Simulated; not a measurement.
Pb: pressure as volume scale varies

Periodic Kohn-Sham DFT of a crystal at fixed atoms, scaled to volume_scale times the given cell; pressure positive in compression, energy less spherical unpolarised free atoms, largest_vzz the field gradient of largest size among the nuclei. The results are calculated, by an electronic-structure code.

The cell before it is scaled or strained (space group P6_3/mmc, No. 194):
```
cell vectors (Å)
   3.4800     0.0000     0.0000
  -1.7400     3.0138     0.0000
   0.0000     0.0000     5.5900
atoms (fractions of the cell vectors)
Pb  0.33333  0.66667  0.25000
Pb  0.66667  0.33333  0.75000
```

Settings of every row: method all-electron PAW; functional PBE; relativity scalar; k mesh 12x12x7; filling fermi-dirac; smearing width 0.05 eV; nucleus gaussian.

Atom start moment: 0 on all atoms.

Limits: field gradient without spin-orbit coupling on heavy atoms; no gap: field gradients move with the k mesh; no spin-orbit coupling on heavy atoms.

```csv
row,volume scale,V (Å³/atom),pressure (GPa),largest V_zz (1e21 V/m^2)
1,0.94,27.555,8.061,0.076
2,0.9405,27.57,8.02,0.073
3,0.96,28.141,6.538,-0.079
4,0.98,28.728,5.184,-0.326
5,0.99,29.021,4.564,-0.485
6,1,29.314,3.979,-0.664
7,1.01,29.607,3.428,-0.86
8,1.02,29.9,?,?
9,1.04,30.487,1.948,-1.49
10,1.06,31.073,1.087,-1.899
```

Question: what pressure should row 8 give?

Worked fit of pressure. Take u = (V_r/V)^(2/3) − 1 with V_r = 29.021 Å³ an atom, which is twice the finite (Eulerian) strain; such expansions in the strain, on which the Birch-Murnaghan equation of state is built, carry the rest volume and the bulk modulus. The shown rows have u = 0.03516, 0.03479, 0.02074, 0.00679, 0, -0.00667, -0.01324, -0.03232, -0.04452. Least squares give pressure = 4.564 + 89.31 × u + 272.49 × u² + 459 × u³ GPa; a parabola predicts inner rows, each left out in turn, worse (root mean square 0.0069 against 0.0013 GPa). The rows lie off it by 0.000, 0.000, 0.000, 0.001, 0.000, -0.001, 0.000, 0.001, -0.001. The withheld row has u = -0.0197, so the fit gives 4.564 + 89.31 × (-0.0197) + 272.49 × (-0.0197)² + 459 × (-0.0197)³ = 2.907 GPa.

The calculation gave 2.907 GPa. The fit meets it to the printed digit.

The other values of row 8: largest V_zz -1.067 1e21 V/m^2.

Time and hardware: 10 timed runs behind this (inputs of 2 atoms) took 8.6 to 14 s of wall time each (median 8.9 s), on one thread of Intel Xeon Platinum 8375C (Ice Lake). Launch command: `dft run input.yaml --threads 1 --pin off --max-ram 3072MiB --backend cpu --events-out ev --progress --plain --runs-dir out`. The hosts were shared, and the program was a development build.
